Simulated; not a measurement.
# CaMn2As2 (P-3m1): settings compared, part 2 of 2

### Step 4. Relaxation of cell and atoms, revPBE+D3(BJ), collinear spin, ferromagnetic start

input.yaml

```yaml
crystal:
  lattice:
    - [4.0003377127, 0.0, 0.0]
    - [-2.0001688564, 3.4643940829, 0.0]
    - [0.0, 0.0, 6.995535]
  atoms:
    - { symbol: As, position: [0.3333333333, 0.6666666667, 0.270901] }
    - { symbol: As, position: [0.6666666667, 0.3333333333, 0.729099] }
    - { symbol: Mn, position: [0.6666666667, 0.3333333333, 0.384131], spin: 4.0 }
    - { symbol: Mn, position: [0.3333333333, 0.6666666667, 0.615869], spin: 4.0 }
    - { symbol: Ca, position: [0.0, 0.0, 0.0] }
hamiltonian:
  xc: revpbe
  pseudopotentials: { kind: paw }
  dispersion: d3bj
magnetization:
  spin_polarized: true
kpoints:
  mp_grid: { grid: [8, 8, 4] }
scf:
  occupations: { method: fermi_dirac, width: 0.05 }
output:
  forces: true
  stress: true
relax:
  f_tol: 0.01
  max_steps: 40
  cell: { stress_tol: 0.05 }
```

Potentials or basis: built-in PAW.

On the command line:

```console
dft run input.yaml --threads 2 --pin off --max-ram 5632MiB --backend cpu --events-out ev --progress --plain --runs-dir out
```

Standard output:

```text
Warning: RAYON_NUM_THREADS=2 ignored (pool sized by the plan → 2); use --threads N
Engine: dft, x86_64-unknown-linux-gnu
Pseudopotentials: kind: paw
Pseudopotential: As, paw, valence charge 15, recommended cutoff 420 eV (normal), As.paw
Pseudopotential: Mn, paw, valence charge 15, recommended cutoff 420 eV (normal), Mn.paw
Pseudopotential: Ca, paw, valence charge 10, recommended cutoff 420 eV (normal), Ca.paw
Functional definition: revPBE
  parameter kappa = 1.245
  parameter beta = 0.06672455060314922
  exchange = pbe_x(kappa = kappa, mu = beta*pi^2/3)
  correlation = pbe_c(beta = beta)
Crystal: 5 atoms, lattice volume = 96.949 Å³
Basis set: ecut = 420 eV, 1919 PW (Γ), exchange–correlation on 54×54×96 points (8 copies of the dense FFT grid, shifted against one another)
Bands: 47, of which v1, the nominal top of the filled ones, is band 35 counted from 1 (34 counted from 0)
Symmetry: 12 space group operations
Space group: P-3m1 (ITA 164), of the structure as read, at distance tolerance 4.6e-5 Å
Magnetic group: BNS 164.85 (UNI 1315), of the structure as read, at distance tolerance 4.6e-5 Å
k-points: 35 of 256
Non-local potential: As, projectors of the file, l = 0: 2, l = 1: 2, l = 2: 3, l = 3: 1
Non-local potential: Mn, projectors of the file, l = 0: 3, l = 1: 2, l = 2: 3, l = 3: 1
Non-local potential: Ca, projectors of the file, l = 0: 3, l = 1: 2, l = 2: 2
PAW form: soft (Blöchl's): semilocal exchange-correlation on the pseudo side does not see the compensation charge
PAW frozen core: As, regenerated for the run's functional, and the local potential with it (the file was generated under x = pbe(κ = 0.804, μ = 0.2195149727645171), c = pbe(β = 0.06672455060314922))
PAW frozen core: Mn, regenerated for the run's functional, and the local potential with it (the file was generated under x = pbe(κ = 0.804, μ = 0.2195149727645171), c = pbe(β = 0.06672455060314922))
PAW frozen core: Ca, regenerated for the run's functional, and the local potential with it (the file was generated under x = pbe(κ = 0.804, μ = 0.2195149727645171), c = pbe(β = 0.06672455060314922))
PAW one-centre angular grid: As, 590 points (default); XC on 64 Gauss nodes
PAW one-centre angular grid: Mn, 590 points (default); XC on 64 Gauss nodes
PAW one-centre angular grid: Ca, 110 points (default); XC on 64 Gauss nodes
Initial density: superposition of atomic densities (chi_scale 0.1, normalization cell, long waves kept (reshape's long-wave potential 0.10 eV rms))
[... 98 lines left out ...]
SCF converged after 11 iterations
Magnetization: 4.7648 μB (37.3824 up, 32.6176 down)
Absolute magnetization: 5.3797 μB (∫|ρ↑−ρ↓|, with the PAW one-centre terms)
Spin contamination: 0.1839 ħ² per cell (⟨S²⟩ above its minimum at these occupations)
Per-site moments (μB) at R_I (Å): [(-0.08656530755943814, 0.9831882159305233), (-0.08656530755943839, 0.9831882159305237), (2.3156270813687354, 0.9831882159305237), (2.3156270813687345, 0.9831882159305233), (-0.0069859333565549285, 1.198403285738398)]
Free energy (F): -19350.680939 eV
Harris-Foulkes:  -19350.680939 eV  (|F-HF|=3.64e-12)
Internal energy: -19350.653805 eV  (E = F + TS)
E sigma→0 (E₀):  -19350.667372 eV
Entropy (-TS):   -0.027134 eV (-5.427 meV/atom)
Fermi energy:    12.298765 eV
--- Per-component energies (eV) ---
  E_band       = -1044.986015
  E_kinetic    = 1103.813508
  E_local      = -9141.796745  (includes V_loc(G=0)·N_el)
  E_nonlocal   = -792.755691
  E_hartree    = 4306.658641
  E_xc         = -526.958331
  E_vxc        = -625.184026  (∫ρ·V_xc dr)
  E_paw        = -7151.004537  (= ΣΔE_a)
  E_vpaw       = -202.380518  (= ΣTr[D̂ρ^β])
  E_aug_tail   = -0.000010  (compensation charges beyond the density's cutoff)
  E_ewald      = -7144.559762
  E_disp       = -3.605777  (pairwise vdW)
  E_core_change = -0.445100  (= ΣΔE_core)
  E_smearing   = -0.027134  (= −TS)
  E_closure    = -0.000000  (closes the sum)
  Σ components = -19350.680939   (vs F -19350.680939, Δ=0.00e0)
--- Forces (eV/Å), atoms counted from 1 ---
  atom   1  As    -0.00000000     0.00000000    -0.00121103
  atom   2  As     0.00000000    -0.00000000     0.00121103
  atom   3  Mn     0.00000000    -0.00000000     0.00432173
  atom   4  Mn    -0.00000000     0.00000000    -0.00432173
  atom   5  Ca     0.00000000    -0.00000000     0.00000000
  max |Σ_I F_I| component: 1.85e-17 eV/Å
--- Stress (GPa, compression-positive) ---
       -0.035729       0.000000       0.000000
        0.000000      -0.035729       0.000000
        0.000000       0.000000       0.004724
  P = ⅓ Tr σ = -0.0222 GPa (-0.222 kbar)
--- Relaxed structure (4 steps of the walk, 4 accepted, 1 SCFs on fresh bases) ---
  F+E_penalty+E_count = -19350.68093893 eV   max|allowed force component| = 4.322e-3 eV/Å   (the final SCF, on the basis selected at the relaxed cell)
  cell:  # Å, volume = 90.5249 Å³
    - [3.9029387858254094, 2.8164539440591843e-11, 6.429322874123093e-18]
    - [-1.9514693929370963, 3.3800441379263146, -3.2146614370213565e-18]
    - [1.124318905614855e-17, 1.6228534949592791e-28, 6.862051087970525]
  atoms:
    - { symbol: As, position: [0.3333333333333333, 0.6666666666666666, 0.26723142884672063] }
    - { symbol: As, position: [0.6666666666666665, 0.33333333333333326, 0.7327685711532793] }
    - { symbol: Mn, position: [0.6666666666666665, 0.33333333333333326, 0.38542540020948496] }
    - { symbol: Mn, position: [0.3333333333333333, 0.6666666666666666, 0.614574599790515] }
    - { symbol: Ca, position: [-1.82998276685202e-33, 4.076755105279921e-35, -1.9838065005484906e-19] }
```

Run time: 47 s. Hardware: 2 threads of Intel Xeon Platinum 8175M at 2.50GHz (Skylake/Cascade Lake), shared host; peak memory 0.6 GiB.

What came out:

* Free energy: -19350.6809 eV
* Relaxed volume: 18.10 Å³/atom
* Relaxed cell: a = 3.903 Å, b = 3.903 Å, c = 6.862 Å, α = 90.00°, β = 90.00°, γ = 120.00°
* Space group after relaxing (to 0.05 Å): P-3m1 (No. 164)
* Energy gained by relaxing: 17.9 meV/atom
* Ionic steps: 5
* Pressure after relaxing: 0.0 GPa
* Largest force after relaxing: 0.004 eV/Å
* Net moment: 4.76 μB per cell
* Absolute moment: 5.38 μB per cell
* Site moments: As -0.09; Mn +2.32; Ca -0.01 μB

Forces on the atoms (eV/Å):
```
As   0.000  0.000 -0.001
As   0.000  0.000  0.001
Mn   0.000  0.000  0.004
Mn   0.000  0.000 -0.004
Ca   0.000  0.000  0.000
```

The path:
```csv
step,energy change (eV),largest force (eV/Å),volume (Å³)
1,0.0000,0.0350,96.95
2,-0.0756,0.3490,90.86
3,-0.0901,0.0930,90.37
4,-0.0909,0.0042,90.52
5,-0.0895,0.0043,90.52
```

Final structure:
```
As Mn Ca
1.0
     3.90294    0.00000    0.00000
    -1.95147    3.38004    0.00000
     0.00000    0.00000    6.86205
As Mn Ca
2 2 1
Cartesian
  0.0000 2.2534 1.8338
  1.9515 1.1267 5.0283
  1.9515 1.1267 2.6448
  0.0000 2.2534 4.2172
  0.0000 0.0000 0.0000
```

Caveat: the plane-wave basis is chosen anew once the cell has moved, so the energies of steps on either side of that aren't comparable; only a ferromagnetic start was run, and an antiferromagnetic order may lie lower in energy; the PAW data sets come from PBE, with cores solved anew for the run's functional, which leaves a small shift of forces and pressure.

### Step 5. Relaxation of cell and atoms, LDA, collinear spin, ferromagnetic start

Edit input.yaml of step 4 so:

```diff
@@ -12,5 +12,4 @@
 hamiltonian:
-  xc: revpbe
+  xc: lda
   pseudopotentials: { kind: paw }
-  dispersion: d3bj
 magnetization:
@@ -24,2 +23,6 @@
   stress: true
+  write_density: true
+  write_potential: true
+  elf: true
+  volumetric_format: npy
 relax:
```

On the command line:

```console
dft run input.yaml --threads 2 --pin off --max-ram 5632MiB --backend cpu --events-out ev --progress --plain --runs-dir out
```

Wall time 24 s (2 threads of AMD EPYC 9R45 (Zen 5), shared host); peak memory 0.63 GiB.

The run converged. Its results:

* Free energy: -19004.7856 eV
* Relaxed volume: 17.25 Å³/atom
* Relaxed cell: a = 3.819 Å, b = 3.819 Å, c = 6.828 Å, α = 90.00°, β = 90.00°, γ = 120.00°
* Space group after relaxing (to 0.05 Å): P-3m1 (No. 164)
* Energy gained by relaxing: 70.4 meV/atom
* Ionic steps: 6
* Pressure after relaxing: 0.0 GPa
* Band gap on the k mesh: none (metal or under the smearing width)
* Net moment: 3.65 μB per cell
* Absolute moment: 4.08 μB per cell
* Site moments: As -0.06; Mn +1.77; Ca -0.01 μB

Step by step:
```csv
step,energy change (eV),largest force (eV/Å),volume (Å³)
1,0.0000,0.5970,96.95
2,-0.3099,0.6041,87.09
3,-0.3458,0.2589,85.70
4,-0.3534,0.0416,86.36
5,-0.3536,0.0017,86.23
6,-0.3521,0.0017,86.23
```

Final structure:
```xyz
5
Lattice="3.8187 0.0000 0.0000 -1.9093 3.3071 0.0000 0.0000 0.0000 6.8282" Properties=species:S:1:pos:R:3 pbc="T T T"
As    0.0000    2.2047    1.8566
As    1.9093    1.1024    4.9716
Mn    1.9093    1.1024    2.6551
Mn    0.0000    2.2047    4.1731
Ca    0.0000    0.0000    0.0000
```

Levels at points of the mesh, in eV from the Fermi level:
Spin up:
| k point | band 34 | band 35 | band 36 | band 37 | band 38 | band 39 | band 40 | band 41 |
| --- | --- | --- | --- | --- | --- | --- | --- | --- |
| (0.00, 0.00, 0.00) | -0.59 | -0.59 | 1.32 | 1.32 | 1.91 | 2.46 | 2.94 | 2.94 |
| (0.00, 0.00, -0.50) | -0.67 | -0.67 | 0.37 | 1.39 | 1.39 | 2.32 | 2.32 | 3.68 |
| (0.00, -0.50, 0.00) | -1.26 | -0.74 | -0.70 | -0.64 | -0.59 | 0.21 | 1.59 | 3.12 |
| (0.00, -0.50, -0.50) | -1.49 | -0.80 | -0.68 | -0.65 | -0.34 | 0.96 | 2.11 | 2.32 |
Spin down:
| k point | band 30 | band 31 | band 32 | band 33 | band 34 | band 35 | band 36 | band 37 |
| --- | --- | --- | --- | --- | --- | --- | --- | --- |
| (0.00, 0.00, 0.00) | -2.66 | -0.68 | -0.68 | 0.70 | 0.85 | 0.85 | 1.98 | 2.21 |
| (0.00, 0.00, -0.50) | -2.48 | -0.48 | -0.48 | 0.66 | 0.66 | 0.67 | 1.07 | 1.89 |
| (0.00, -0.50, 0.00) | -2.11 | -1.19 | -0.91 | -0.42 | 0.20 | 0.28 | 0.61 | 0.88 |
| (0.00, -0.50, -0.50) | -2.33 | -0.95 | -0.90 | -0.51 | -0.18 | 0.51 | 0.74 | 0.98 |

Caveat: the plane-wave basis is chosen anew once the cell has moved, so the energies of steps on either side of that aren't comparable; only a ferromagnetic start was run, and an antiferromagnetic order may lie lower in energy; the PAW data sets come from PBE, with cores solved anew for the run's functional, which leaves a small shift of forces and pressure.

### Step 6. Relaxation of cell and atoms, PBE, collinear spin, ferromagnetic start

Edit input.yaml of step 5 so:

```diff
@@ -12,3 +12,3 @@
 hamiltonian:
-  xc: lda
+  xc: pbe
   pseudopotentials: { kind: paw }
@@ -23,6 +23,2 @@
   stress: true
-  write_density: true
-  write_potential: true
-  elf: true
-  volumetric_format: npy
 relax:
```

Potentials or basis: built-in PAW.

On the command line:

```console
dft run input.yaml --threads 2 --pin off --max-ram 5632MiB --backend cpu --events-out ev --progress --plain --runs-dir out
```

Run time: 29 s. Hardware: 2 threads of Intel Xeon 6975P-C (Granite Rapids), shared host; peak memory 0.63 GiB.

It converged, with:

```
Free energy                            : -19329.1432 eV
Relaxed volume                         : 19.23 Å³/atom
Relaxed cell                           : a = 3.983 Å, b = 3.983 Å, c = 7.002 Å, α = 90.00°, β = 90.00°, γ = 120.00°
Space group after relaxing (to 0.05 Å) : P-3m1 (No. 164)
Energy gained by relaxing              : 0.4 meV/atom
Ionic steps                            : 4
Pressure after relaxing                : 0.0 GPa
Largest force after relaxing           : 0.006 eV/Å
Net moment                             : 5.11 μB per cell
Absolute moment                        : 5.73 μB per cell
Site moments                           : As -0.09; Mn +2.47; Ca -0.01 μB
```

Forces in eV/Å, atoms in the order of the input:
```
As   0.000  0.000 -0.006
As   0.000  0.000  0.006
Mn   0.000  0.000 -0.001
Mn   0.000  0.000  0.001
Ca   0.000  0.000  0.000
```

Step by step:
```
step  energy change (eV)  largest force (eV/Å)  volume (Å³)
   1              0.0000                0.0450        96.95
   2             -0.0019                0.0347        96.36
   3             -0.0022                0.0058        96.17
   4             -0.0020                0.0058        96.17
```

Final structure:
```
As Mn Ca
1.0
     3.98261    0.00000    0.00000
    -1.99131    3.44904    0.00000
     0.00000    0.00000    7.00154
As Mn Ca
2 2 1
Cartesian
  0.0000 2.2994 1.9000
  1.9913 1.1497 5.1016
  1.9913 1.1497 2.6956
  0.0000 2.2994 4.3059
  0.0000 0.0000 0.0000
```

Caveat: the magnetic or orbital state may not be the lowest; the plane-wave basis is chosen anew once the cell has moved, so the energies of steps on either side of that aren't comparable; only a ferromagnetic start was run, and an antiferromagnetic order may lie lower in energy.

### Step 7. Overview

| level | pressure (GPa) | moment (μB) | relaxed volume (Å³/atom) |
| --- | --- | --- | --- |
| RPBE+D3(BJ) | 0.0 | 3.88 | 15.58 |
| revPBE+D3(BJ) | 0.0 | 4.76 | 18.10 |
| LDA | 0.0 | 3.65 | 17.25 |

Alike in all rows: task relaxation of cell and atoms; potentials or basis built-in PAW; spin collinear, ferromagnetic start; cell relaxed; k mesh 8 × 8 × 4; cutoff (eV) 420; smearing fermi-dirac 0.05 eV.

Caveats: the plane-wave basis is chosen anew once the cell has moved, so the energies of steps on either side of that aren't comparable; only a ferromagnetic start was run, and an antiferromagnetic order may lie lower in energy; the PAW data sets come from PBE, with cores solved anew for the run's functional, which leaves a small shift of forces and pressure; the volume moved by over 15 % (some runs).

Absolute energies hang on the potentials; compare differences alone.
